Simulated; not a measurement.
Runs of the program on Li. It takes space group Im-3m (No. 229, cubic). The conventional cell has a = 3.509 Å, b = 3.509 Å, c = 3.509 Å, α = 90.00°, β = 90.00°, γ = 90.00°. Around Li (site symmetry m-3m) lie 8 Li at 3.04 Å.

| task | level | spin | cell | k mesh | cutoff (eV) | smearing | phonon path | basis error allowed | pressure (GPa) | relaxed volume (Å³/atom) |
| --- | --- | --- | --- | --- | --- | --- | --- | --- | --- | --- |
| projected density of states | r2SCAN | collinear, ferromagnetic start | as given | 11 × 11 × 11 | 77 | gaussian 0.025 eV | - | 0.0005 eV/atom | -0.3 | - |
| band structure | PBE | off | as given | 11 × 11 × 11 | 67 | fermi-dirac 0.05 eV | - | 0.001 eV/atom | (a) | - |
| relaxation of cell and atoms | PBEsol | off | relaxed | 11 × 11 × 11 | - | fermi-dirac 0.05 eV | - | 0.001 eV/atom | 0.0 | 20.16 |
| relaxation of cell and atoms | PBE+D4 | off | relaxed | 11 × 11 × 11 | - | fermi-dirac 0.05 eV | - | 0.001 eV/atom | 0.0 | 20.02 |

Alike in all rows: potentials or basis all-electron LAPW, scalar-relativistic.

Question: Estimate the missing entries.

Answer: (a) -0.8.

Not every run made on this cell is shown here.

Time and hardware: 4 timed runs behind this needed 0.76 to 5.4 s of wall time each, on one thread of various Arm Neoverse and Intel Xeon processors. Of these: PBE band structure, 0.76 s; PBEsol cell relaxation, 1.8 s; PBE+D4 cell relaxation, 2.6 s. The times give a sense of scale, and aren't a controlled comparison. The hosts were shared with other jobs. The program was a development build.
